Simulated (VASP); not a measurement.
The system is WO3.

```
CELL_PARAMETERS angstrom
5.30310 0.00000 0.00000
0.00000 5.30310 0.00000
0.00000 0.00000 3.93480
ATOMIC_POSITIONS crystal
W 0.50000 0.00000 0.93360
W 0.00000 0.50000 0.06640
O 0.25000 0.75000 0.00000
O 0.75000 0.75000 0.00000
O 0.75000 0.25000 0.00000
O 0.25000 0.25000 0.00000
O 0.50000 0.00000 0.49400
O 0.00000 0.50000 0.50600
```

```yaml
Program: VASP 6.6.1
Task: relaxation of cell and atoms
Functional: PBE
Potentials_or_basis: VASP PAW PBE potentials, release 64 (W_sv, O)
Cutoff: 600 eV
k_mesh: 5 × 5 × 7
Occupations: fermi-dirac, width 0.05 eV
Spin: no spin polarisation
```

At the start: pressure 9.4 GPa; volume 13.83 Å³/atom.

How do energy, volume and symmetry change on relaxing?

Over 12 steps the energy falls by 16.8 meV/atom and the volume is 14.33 Å³/atom (+3.6 %); space group P4/nmm (No. 129, to 0.05 Å).

Step by step:
```csv
step,energy change (eV),largest force (eV/Å),pressure (GPa),volume (Å³)
1,0.0000,1.5460,9.38,110.66
2,0.9457,3.0190,-17.43,124.13
3,-0.1196,0.5044,0.91,113.66
4,-0.1205,0.4144,1.47,113.44
5,-0.0949,0.6539,-2.86,116.24
6,-0.1337,0.1388,-0.20,114.46
7,-0.1334,0.1481,0.63,114.20
8,-0.1341,0.0443,0.15,114.34
9,-0.1345,0.0277,0.17,114.40
10,-0.1346,0.0253,0.19,114.46
11,-0.1347,0.0252,-0.12,114.71
12,-0.1347,0.0085,0.00,114.61
```

Final structure:
```
W O
1.0
     5.36459    0.00000    0.00000
     0.00000    5.36459    0.00000
     0.00000    0.00000    3.98244
W O
2 6
Direct
  0.50000 0.00000 0.93646
  0.00000 0.50000 0.06354
  0.25000 0.75000 0.00000
  0.75000 0.75000 0.00000
  0.75000 0.25000 0.00000
  0.25000 0.25000 0.00000
  0.50000 0.00000 0.49231
  0.00000 0.50000 0.50769
```

The PBE cell relaxation behind this (8 atoms in its input) needed 15 min of wall time on one MPI rank of Intel Xeon Platinum 8488C (Sapphire Rapids). Launch command: `mpirun -np 1 vasp_std > vasp.out`. The host was shared with other jobs, which can slow a run.
